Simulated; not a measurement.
# RhPb (P6/mmm): a series of runs

The runs below take RhPb through relaxation of cell and atoms, with LDA, PBE, PBEsol, RPBE.

Program: an electronic-structure code. These are calculated values, not measurements. Logs are shortened: lines on timing, memory, paths and dates and some standing lists are left out, and cuts for length are marked.

## Step 1: The crystal as given

Symmetry: P6/mmm, No. 191, hexagonal system. Conventional cell: a = 5.678 Å, b = 5.678 Å, c = 4.428 Å, α = 90.00°, β = 90.00°, γ = 120.00°. Around Pb (site symmetry 6/mmm) lie 6 Rh at 2.84 Å. Pb (site symmetry -6m2) is surrounded by 6 Rh at 2.75 Å. Rh (site symmetry mmm) has 6 Pb at 2.75 to 2.84 Å and 4 Rh at 2.84 Å as nearest neighbours.

## Step 2: Relaxation of cell and atoms, LDA

input.yaml

```yaml
crystal:
  lattice:
    - [5.678, 0.0, 0.0]
    - [-2.839, 4.9172922427, 0.0]
    - [0.0, 0.0, 4.428]
  atoms:
    - { symbol: Pb, position: [0.0, 0.0, 0.0] }
    - { symbol: Pb, position: [0.6666666667, 0.3333333333, 0.5] }
    - { symbol: Pb, position: [0.3333333333, 0.6666666667, 0.5] }
    - { symbol: Rh, position: [0.0, 0.5, 0.0] }
    - { symbol: Rh, position: [0.5, 0.5, 0.0] }
    - { symbol: Rh, position: [0.5, 0.0, 0.0] }
hamiltonian:
  xc: lda
  pseudopotentials: { kind: paw }
kpoints:
  mp_grid: { grid: [6, 6, 6] }
scf:
  occupations: { method: fermi_dirac, width: 0.05 }
output:
  forces: true
  stress: true
  eigenvalues: true
  write_density: true
  write_potential: true
  elf: true
  volumetric_format: npy
relax:
  f_tol: 0.01
  max_steps: 40
  cell: { stress_tol: 0.05 }
```

Potentials or basis: built-in PAW.

Started as:

```
> dft run input.yaml --threads 2 --pin off --max-ram 5632MiB --backend cpu --events-out ev --progress --plain --runs-dir out
```

Output:

```text
Warning: RAYON_NUM_THREADS=2 ignored (pool sized by the plan → 2); use --threads N
Engine: dft, aarch64-unknown-linux-gnu
Pseudopotentials: kind: paw
Pseudopotential: Pb, paw, valence charge 14, recommended cutoff 420 eV (normal), Pb.paw
Pseudopotential: Rh, paw, valence charge 17, recommended cutoff 420 eV (normal), Rh.paw
Functional definition: SPW92
  exchange = slater_x
  correlation = pw_c
Crystal: 6 atoms, lattice volume = 123.631 Å³
Basis set: ecut = 420 eV, 2391 PW (Γ)
Bands: 56, of which v1, the nominal top of the filled ones, is band 47 counted from 1 (46 counted from 0)
Symmetry: 24 space group operations
Space group: P6/mmm (ITA 191), of the structure as read, at distance tolerance 5.0e-5 Å
k-points: 28 of 216
Non-local potential: Pb, projectors of the file, l = 0: 2, l = 1: 2, l = 2: 2, l = 3: 2
Non-local potential: Rh, projectors of the file, l = 0: 3, l = 1: 2, l = 2: 2, l = 3: 1
PAW form: soft (Blöchl's): semilocal exchange-correlation on the pseudo side does not see the compensation charge
PAW frozen core: Pb, regenerated for the run's functional, and the local potential with it (the file was generated under x = pbe(κ = 0.804, μ = 0.2195149727645171), c = pbe(β = 0.06672455060314922))
PAW frozen core: Rh, regenerated for the run's functional, and the local potential with it (the file was generated under x = pbe(κ = 0.804, μ = 0.2195149727645171), c = pbe(β = 0.06672455060314922))
PAW one-centre angular grid: Pb, 590 points (default); XC on 64 Gauss nodes
PAW one-centre angular grid: Rh, 590 points (default); XC on 64 Gauss nodes
Initial density: superposition of atomic densities (neutral atoms: chi_scale 0, normalization atom), corrected by the library's trained network
Initial wavefunctions: pseudopotential atomic-orbital guess
Functional: x = slater, c = lda
SCF iter   1: F=—  HF=-53643.442478 eV  |F-HF|=—  |Δ(HF+E_count)|=         —  Δρ=1.03e-2  dr2=1.24e-1  ethr=1.77e-3  ⟨swp⟩=8.0  Hψ=6801  notcnv=0  defer=7
preconditioner: auto → LDOS  [metal: Δε(μ)=0.028 eV  Ē_g=12.692 eV  σ=0.050 eV  W_gap=0.14  n_scr=32 (ndim 8)  ℏωp=27.7 eV  f_vac=0.034  D(μ)=3.48/eV (n_scr^D=26)  β→1.0]
SCF iter   2: F=—  HF=-53643.434110 eV  |F-HF|=—  |Δ(HF+E_count)|=   8.37e-3  Δρ=7.22e-3  dr2=5.71e-2  ethr=1.34e-4  ⟨swp⟩=2.4  Hψ=2984  notcnv=0  defer=48
SCF iter   3: F=—  HF=-53643.419441 eV  |F-HF|=—  |Δ(HF+E_count)|=   1.47e-2  Δρ=1.35e-3  dr2=2.72e-3  ethr=6.14e-5  ⟨swp⟩=2.9  Hψ=3004  notcnv=0  defer=48
SCF iter   4: F=—  HF=-53643.419021 eV  |F-HF|=—  |Δ(HF+E_count)|=   4.20e-4  Δρ=2.51e-4  dr2=9.50e-5  ethr=2.92e-6  ⟨swp⟩=2.0  Hψ=1931  notcnv=0  defer=48
SCF iter   5: F=—  HF=-53643.419000 eV  |F-HF|=—  |Δ(HF+E_count)|=   2.09e-5  Δρ=7.70e-5  dr2=1.35e-5  ethr=1.02e-7  ⟨swp⟩=2.0  Hψ=2198  notcnv=0  defer=48
SCF iter   6: F=—  HF=-53643.418998 eV  |F-HF|=—  |Δ(HF+E_count)|=   1.51e-6  Δρ=1.63e-5  dr2=3.85e-7  ethr=1.46e-8  ⟨swp⟩=2.1  Hψ=2249  notcnv=0  defer=48
SCF iter   7: F=-53643.418998 eV  HF=-53643.418998 eV  |F-HF|=3.63e-8  |Δ(HF+E_count)|=   1.93e-8  Δρ=6.65e-6  dr2=6.40e-8  ethr=1.08e-10  ⟨swp⟩=15.9  Hψ=12627  notcnv=0
SCF 1 converged in 7 iterations: F = -53643.418998 eV  dr2 = 6.40e-8
relax step   1: F+E_penalty+E_count = -53643.41899838 eV  Δ(F+E_penalty+E_count) = +0.000e0 eV  max|allowed force component| = 9.252e-18 eV/Å  Δτ_max = 0.0000 Å  P = -3.477 GPa  Ω = 123.631 Å³  (7 SCF iters, dr2 threshold 1.00e-7 eV, accepted)
Crystal: 6 atoms, lattice volume = 114.734 Å³
Basis set: ecut = 420 eV, 2253 PW (Γ)
Initial density: handed on by an earlier stage of this run
Initial wavefunctions: those handed on with the density
iter 1 solved again at ethr=2.49e-5 eV; its pass at ethr=3.10e-3 eV (dr2=2.32e-2 eV) is discarded
SCF iter   1: F=—  HF=-53643.333319 eV  |F-HF|=—  |Δ(HF+E_count)|=         —  Δρ=4.00e-3  dr2=2.53e-2  ethr=2.49e-5  ⟨swp⟩=2.5  Hψ=8938  notcnv=0
preconditioner: auto → LDOS  [metal: Δε(μ)=0.044 eV  Ē_g=13.163 eV  σ=0.050 eV  W_gap=0.21  n_scr=32 (ndim 8)  ℏωp=28.8 eV  f_vac=0.025  D(μ)=2.81/eV (n_scr^D=20)  β→1.0]
SCF iter   2: F=—  HF=-53643.328025 eV  |F-HF|=—  |Δ(HF+E_count)|=   5.29e-3  Δρ=2.60e-3  dr2=6.63e-3  ethr=2.49e-5  ⟨swp⟩=2.4  Hψ=3035  notcnv=0
SCF iter   3: F=—  HF=-53643.325678 eV  |F-HF|=—  |Δ(HF+E_count)|=   2.35e-3  Δρ=6.88e-4  dr2=5.82e-4  ethr=7.12e-6  ⟨swp⟩=2.0  Hψ=2929  notcnv=0
SCF iter   4: F=—  HF=-53643.325491 eV  |F-HF|=—  |Δ(HF+E_count)|=   1.87e-4  Δρ=1.59e-4  dr2=7.58e-5  ethr=6.25e-7  ⟨swp⟩=2.1  Hψ=2677  notcnv=0
[... 35 lines left out ...]
SCF iter   4: F=—  HF=-53643.456185 eV  |F-HF|=—  |Δ(HF+E_count)|=   4.80e-9  Δρ=1.11e-6  dr2=1.85e-9  ethr=2.54e-11  ⟨swp⟩=2.3  Hψ=2294  notcnv=0
SCF iter   5: F=—  HF=-53643.456185 eV  |F-HF|=—  |Δ(HF+E_count)|=  4.29e-10  Δρ=5.18e-7  dr2=4.94e-10  ethr=1.99e-12  ⟨swp⟩=2.0  Hψ=2372  notcnv=0
SCF iter   6: F=-53643.456185 eV  HF=-53643.456185 eV  |F-HF|=0.00e0  |Δ(HF+E_count)|=  8.00e-11  Δρ=7.15e-8  dr2=5.35e-12  ethr=1.00e-12  ⟨swp⟩=7.5  Hψ=8717  notcnv=0
SCF 5 converged in 6 iterations: F = -53643.456185 eV  dr2 = 5.35e-12
relax step   5: F+E_penalty+E_count = -53643.45618504 eV  Δ(F+E_penalty+E_count) = +7.460e-4 eV  max|allowed force component| = 9.252e-17 eV/Å  Δτ_max = 0.0000 Å  P = -0.012 GPa  Ω = 120.400 Å³  stress off target by 2.46e-2 GPa  SCF on the basis re-selected at this cell (its energy is not comparable with the rows above)  (6 SCF iters)
basis re-selected at this cell: Δ(F+E_penalty+E_count) = +7.460e-4 eV, ΔP = -0.002 GPa vs the last step (what re-selecting the basis moved, of the pressure what is left beyond the Pulay correction that the steps carried, after the strain that the cell walked since its last selection, with what the two solves' SCF thresholds leave and, on support functions, any second-order correction that the steps lacked; it is no measure of the basis error at this ecutwfc). This SCF's stress stands 2.46e-2 GPa from its target on what of the cell is left free (relax.cell.stress_tol is 5.00e-2 GPa) and its largest allowed force component is 9.25e-17 eV/Å (relax.f_tol is 1.00e-2 eV/Å): within both
SCF converged after 6 iterations
Free energy (F): -53643.456185 eV
Harris-Foulkes:  -53643.456185 eV  (|F-HF|=0.00e0)
Internal energy: -53643.431256 eV  (E = F + TS)
E sigma→0 (E₀):  -53643.443720 eV
Entropy (-TS):   -0.024929 eV (-4.155 meV/atom)
Fermi energy:    15.717489 eV
--- Per-component energies (eV) ---
  E_band       = -481.211944
  E_kinetic    = 2613.913428
  E_local      = -9763.829112  (includes V_loc(G=0)·N_el)
  E_nonlocal   = 2155.045208
  E_hartree    = 3807.656835
  E_xc         = -1319.958949
  E_vxc        = -1236.957614  (∫ρ·V_xc dr)
  E_paw        = -40719.557402  (= ΣΔE_a)
  E_vpaw       = -1864.699911  (= ΣTr[D̂ρ^β])
  E_aug_tail   = 0.002372  (compensation charges beyond the density's cutoff)
  E_ewald      = -10418.337941
  E_core_change = 1.634306  (= ΣΔE_core)
  E_smearing   = -0.024929  (= −TS)
  E_closure    = -0.000000  (closes the sum)
  Σ components = -53643.456185   (vs F -53643.456185, Δ=0.00e0)
--- Forces (eV/Å), atoms counted from 1 ---
  atom   1  Pb     0.00000000     0.00000000    -0.00000000
  atom   2  Pb    -0.00000000    -0.00000000     0.00000000
  atom   3  Pb    -0.00000000     0.00000000    -0.00000000
  atom   4  Rh     0.00000000    -0.00000000     0.00000000
  atom   5  Rh     0.00000000     0.00000000    -0.00000000
  atom   6  Rh     0.00000000    -0.00000000    -0.00000000
  max |Σ_I F_I| component: 1.85e-17 eV/Å
--- Stress (GPa, compression-positive) ---
       -0.006158      -0.000000      -0.000000
       -0.000000      -0.006158       0.000000
       -0.000000       0.000000      -0.024627
  P = ⅓ Tr σ = -0.0123 GPa (-0.123 kbar)
--- Band table (eV; the first three rows and the last of 28) ---
  k-point 0: bands = ["-62.2067", "-62.1731", "-62.1731", "-30.4464", "-30.2599", "-30.2454", "-30.2454", "-30.2210", "-30.2210", "-30.0659", "-30.0659", "-30.0440", "-1.3624", "-1.3142", "-1.3142", "-1.2904", "-1.2535", "-1.2535", "-1.2401", "-1.2401", "-1.1432", "-1.1432", "-1.1363", "-1.1363", "-1.1141", "-1.1141", "-1.0821", "3.8914", "6.7325", "8.5119", "10.7347", "11.2379", "11.2379", "11.3142", "12.4065", "12.4065", "13.1831", "13.1831", "13.6770", "13.6770", "13.8344", "14.6781", "14.7709", "14.7709", "14.7960", "14.7960", "15.6900", "16.3661", "17.7986", "17.7986", "18.7457", "19.5584", "20.2108", "20.2108", "21.0975", "22.6491"]
[... 3 lines left out ...]
--- Relaxed structure (4 steps of the walk, 3 accepted, 1 SCFs on fresh bases) ---
  F+E_penalty+E_count = -53643.45618504 eV   max|allowed force component| = 9.252e-17 eV/Å   (the final SCF, on the basis selected at the relaxed cell)
  cell:  # Å, volume = 120.4002 Å³
    - [5.618635199668318, 0.0, 0.0]
    - [-2.809317599834159, 4.865880817510214, 0.0]
    - [0.0, 0.0, 4.403875738615777]
  atoms:
    - { symbol: Pb, position: [3.164142475572979e-36, 2.0399204749159396e-37, 0.0] }
    - { symbol: Pb, position: [0.666666666666667, 0.33333333333333337, 0.5000000000000001] }
    - { symbol: Pb, position: [0.33333333333333337, 0.6666666666666669, 0.5000000000000001] }
    - { symbol: Rh, position: [0.0, 0.5, 0.0] }
    - { symbol: Rh, position: [0.5, 0.5, 0.0] }
    - { symbol: Rh, position: [0.5, -1.01996023745797e-36, 0.0] }
```

Wall time 42 s (2 threads of Arm Neoverse V2, shared host); peak memory 0.48 GiB.

What came out:

- Free energy: -53643.4562 eV
- Relaxed volume: 20.07 Å³/atom
- Relaxed cell: a = 5.619 Å, b = 5.619 Å, c = 4.404 Å, α = 90.00°, β = 90.00°, γ = 120.00°
- Space group after relaxing (to 0.05 Å): P6/mmm (No. 191)
- Energy gained by relaxing: 6.2 meV/atom
- Ionic steps: 4
- Pressure after relaxing: 0.0 GPa
- Band gap on the k mesh: none (metal or under the smearing width)

Step by step:
| step | energy change (eV) | largest force (eV/Å) | volume (Å³) |
| --- | --- | --- | --- |
| 1 | 0.0000 | 0.0000 | 123.63 |
| 2 | -0.0374 | 0.0000 | 120.72 |
| 3 | -0.0379 | 0.0000 | 120.40 |
| 4 | -0.0372 | 0.0000 | 120.40 |

Final structure:
```
Pb Rh
1.0
     5.61864    0.00000    0.00000
    -2.80932    4.86588    0.00000
     0.00000    0.00000    4.40388
Pb Rh
3 3
Direct
  0.00000 0.00000 0.00000
  0.66667 0.33333 0.50000
  0.33333 0.66667 0.50000
  0.00000 0.50000 0.00000
  0.50000 0.50000 0.00000
  0.50000 0.00000 0.00000
```

Levels at points of the mesh, in eV from the Fermi level:
```csv
k point,band 42,band 43,band 44,band 45,band 46,band 47,band 48,band 49,band 50,band 51
"(0.00, 0.00, 0.00)",-1.04,-0.95,-0.95,-0.92,-0.92,-0.03,0.65,2.08,2.08,3.03
"(0.00, 0.00, -0.50)",-1.14,-1.11,-1.11,-0.85,-0.85,-0.85,-0.85,-0.61,0.29,0.65
"(0.00, -0.50, 0.00)",-1.73,-1.36,-1.09,-0.95,0.86,1.04,1.79,1.86,2.27,3.76
"(0.00, -0.50, -0.50)",-2.11,-1.43,-1.23,-1.13,-1.01,-0.62,-0.36,0.22,1.88,3.34
```

Caveat: the plane-wave basis is chosen anew once the cell has moved, so the energies of steps on either side of that aren't comparable; the PAW data sets come from PBE, with cores solved anew for the run's functional, which leaves a small shift of forces and pressure. Zero-point motion and thermal expansion aren't in these numbers.

## Step 3: Relaxation of cell and atoms, PBE

Changes to input.yaml since step 2:

```diff
@@ -13,3 +13,3 @@
 hamiltonian:
-  xc: lda
+  xc: pbe
   pseudopotentials: { kind: paw }
```

Potentials or basis: built-in PAW.

Started as:

```
> dft run input.yaml --threads 2 --pin off --max-ram 5632MiB --backend cpu --events-out ev --progress --plain --runs-dir out
```

Wall time 44 s (2 threads of Arm Neoverse V2, shared host); peak memory 0.51 GiB.

The run converged. Its results:

```yaml
Free_energy: -54928.2822 eV
Relaxed_volume: 21.59 Å³/atom
Relaxed_cell: a = 5.756 Å, b = 5.756 Å, c = 4.515 Å, α = 90.00°, β = 90.00°, γ = 120.00°
Space_group_after_relaxing_to_0.05_Å: P6/mmm (No. 191)
Energy_gained_by_relaxing: 17.0 meV/atom
Ionic_steps: 4
Pressure_after_relaxing: 0.0 GPa
Band_gap_on_the_k_mesh: none (metal or under the smearing width)
```

The path:
| step | energy change (eV) | largest force (eV/Å) | volume (Å³) |
| --- | --- | --- | --- |
| 1 | 0.0000 | 0.0000 | 123.63 |
| 2 | -0.0994 | 0.0000 | 129.97 |
| 3 | -0.1001 | 0.0000 | 129.54 |
| 4 | -0.1018 | 0.0000 | 129.54 |

Final structure:
```
Pb Rh
1.0
     5.75589    0.00000    0.00000
    -2.87794    4.98475    0.00000
     0.00000    0.00000    4.51489
Pb Rh
3 3
Direct
  0.00000 0.00000 0.00000
  0.66667 0.33333 0.50000
  0.33333 0.66667 0.50000
  0.00000 0.50000 0.00000
  0.50000 0.50000 0.00000
  0.50000 0.00000 0.00000
```

Levels at points of the mesh, in eV from the Fermi level:
| k point | band 43 | band 44 | band 45 | band 46 | band 47 | band 48 | band 49 | band 50 | band 51 | band 52 |
| --- | --- | --- | --- | --- | --- | --- | --- | --- | --- | --- |
| (0.00, 0.00, 0.00) | -0.89 | -0.89 | -0.86 | -0.86 | -0.17 | 0.56 | 1.89 | 1.89 | 2.91 | 3.58 |
| (0.00, 0.00, -0.50) | -1.02 | -1.02 | -0.81 | -0.81 | -0.74 | -0.74 | -0.44 | 0.05 | 0.56 | 0.63 |
| (0.00, -0.50, 0.00) | -1.27 | -0.98 | -0.89 | 0.72 | 0.94 | 1.58 | 1.66 | 2.14 | 3.52 | 3.63 |
| (0.00, -0.50, -0.50) | -1.32 | -1.16 | -1.03 | -0.92 | -0.57 | -0.40 | 0.24 | 1.70 | 3.08 | 4.03 |

Caveat: the plane-wave basis is chosen anew once the cell has moved, so the energies of steps on either side of that aren't comparable. Zero-point motion and thermal expansion aren't in these numbers.

## Step 4: Relaxation of cell and atoms, PBEsol

Changes to input.yaml since step 3:

```diff
@@ -13,3 +13,3 @@
 hamiltonian:
-  xc: pbe
+  xc: pbesol
   pseudopotentials: { kind: paw }
@@ -23,6 +23,2 @@
   eigenvalues: true
-  write_density: true
-  write_potential: true
-  elf: true
-  volumetric_format: npy
 relax:
```

Started as:

```
> dft run input.yaml --threads 2 --pin off --max-ram 5632MiB --backend cpu --events-out ev --progress --plain --runs-dir out
```

It took 36 s on 2 threads of Arm Neoverse V2, shared host; peak memory 0.5 GiB.

It converged, with:

| Item | Value |
| --- | --- |
| Free energy | -54281.4735 eV |
| Relaxed volume | 20.57 Å³/atom |
| Relaxed cell | a = 5.664 Å, b = 5.664 Å, c = 4.444 Å, α = 90.00°, β = 90.00°, γ = 120.00° |
| Space group after relaxing (to 0.05 Å) | P6/mmm (No. 191) |
| Energy gained by relaxing | 0.3 meV/atom |
| Ionic steps | 4 |
| Pressure after relaxing | 0.0 GPa |
| Band gap on the k mesh | none (metal or under the smearing width) |

The path:
```
step  energy change (eV)  largest force (eV/Å)  volume (Å³)
   1              0.0000                0.0000       123.63
   2             -0.0016                0.0000       123.47
   3             -0.0017                0.0000       123.44
   4             -0.0016                0.0000       123.44
```

Final structure:
```
CELL_PARAMETERS angstrom
5.66360 0.00000 0.00000
-2.83180 4.90482 0.00000
0.00000 0.00000 4.44350
ATOMIC_POSITIONS crystal
Pb 0.00000 0.00000 0.00000
Pb 0.66667 0.33333 0.50000
Pb 0.33333 0.66667 0.50000
Rh 0.00000 0.50000 0.00000
Rh 0.50000 0.50000 0.00000
Rh 0.50000 0.00000 0.00000
```

Levels at points of the mesh, in eV from the Fermi level:
```tsv
k point	band 42	band 43	band 44	band 45	band 46	band 47	band 48	band 49	band 50	band 51
(0.00, 0.00, 0.00)	-1.01	-0.92	-0.92	-0.90	-0.90	-0.06	0.63	2.02	2.02	3.02
(0.00, 0.00, -0.50)	-1.10	-1.08	-1.08	-0.84	-0.84	-0.83	-0.83	-0.54	0.23	0.63
(0.00, -0.50, 0.00)	-1.68	-1.33	-1.05	-0.92	0.83	1.01	1.73	1.79	2.24	3.66
(0.00, -0.50, -0.50)	-2.04	-1.40	-1.20	-1.09	-0.98	-0.61	-0.37	0.23	1.82	3.29
```

Caveat: the plane-wave basis is chosen anew once the cell has moved, so the energies of steps on either side of that aren't comparable; the PAW data sets come from PBE, with cores solved anew for the run's functional, which leaves a small shift of forces and pressure.

## Step 5: Relaxation of cell and atoms, RPBE

Changes to input.yaml since step 4:

```diff
@@ -13,3 +13,3 @@
 hamiltonian:
-  xc: pbesol
+  xc: rpbe
   pseudopotentials: { kind: paw }
@@ -23,2 +23,6 @@
   eigenvalues: true
+  write_density: true
+  write_potential: true
+  elf: true
+  volumetric_format: npy
 relax:
```

Started as:

```
> dft run input.yaml --threads 2 --pin off --max-ram 5632MiB --backend cpu --events-out ev --progress --plain --runs-dir out
```

Run time: 50 s. Hardware: 2 threads of Arm Neoverse V2, shared host; peak memory 0.52 GiB.

It converged, with:

* Free energy: -54996.4693 eV
* Relaxed volume: 22.15 Å³/atom
* Relaxed cell: a = 5.803 Å, b = 5.803 Å, c = 4.556 Å, α = 90.00°, β = 90.00°, γ = 120.00°
* Space group after relaxing (to 0.05 Å): P6/mmm (No. 191)
* Energy gained by relaxing: 38.4 meV/atom
* Ionic steps: 6
* Pressure after relaxing: 0.0 GPa
* Band gap on the k mesh: none (metal or under the smearing width)

Step by step:
| step | energy change (eV) | largest force (eV/Å) | volume (Å³) |
| --- | --- | --- | --- |
| 1 | 0.0000 | 0.0000 | 123.63 |
| 2 | -0.0315 | 0.0000 | 142.72 |
| 3 | -0.2220 | 0.0000 | 134.36 |
| 4 | -0.2274 | 0.0000 | 132.94 |
| 5 | -0.2274 | 0.0000 | 132.89 |
| 6 | -0.2302 | 0.0000 | 132.89 |

Final structure:
```
CELL_PARAMETERS angstrom
5.80322 0.00000 0.00000
-2.90161 5.02574 0.00000
0.00000 0.00000 4.55641
ATOMIC_POSITIONS crystal
Pb 0.00000 0.00000 0.00000
Pb 0.66667 0.33333 0.50000
Pb 0.33333 0.66667 0.50000
Rh 0.00000 0.50000 0.00000
Rh 0.50000 0.50000 0.00000
Rh 0.50000 0.00000 0.00000
```

Levels at points of the mesh, in eV from the Fermi level:
```tsv
k point	band 45	band 46	band 47	band 48	band 49	band 50
(0.00, 0.00, 0.00)	-0.84	-0.84	-0.21	0.53	1.82	1.82
(0.00, 0.00, -0.50)	-0.79	-0.79	-0.70	-0.70	-0.36	-0.04
(0.00, -0.50, 0.00)	-0.86	0.67	0.91	1.48	1.61	2.10
(0.00, -0.50, -0.50)	-1.00	-0.90	-0.55	-0.41	0.27	1.65
```

Caveat: the plane-wave basis is chosen anew once the cell has moved, so the energies of steps on either side of that aren't comparable; the PAW data sets come from PBE, with cores solved anew for the run's functional, which leaves a small shift of forces and pressure.

## Step 6: Summary

| level | gap on the mesh (eV) | pressure (GPa) | relaxed volume (Å³/atom) |
| --- | --- | --- | --- |
| LDA | none | 0.0 | 20.07 |
| PBE | none | 0.0 | 21.59 |
| PBEsol | none | 0.0 | 20.57 |
| RPBE | none | 0.0 | 22.15 |

Alike in all rows: task relaxation of cell and atoms; potentials or basis built-in PAW; no spin polarisation; cell relaxed; k mesh 6 × 6 × 6; cutoff (eV) 420; smearing fermi-dirac 0.05 eV.

Caveats: the plane-wave basis is chosen anew once the cell has moved, so the energies of steps on either side of that aren't comparable; the PAW data sets come from PBE, with cores solved anew for the run's functional, which leaves a small shift of forces and pressure (some runs).

Absolute energies hang on the potentials; compare differences alone.
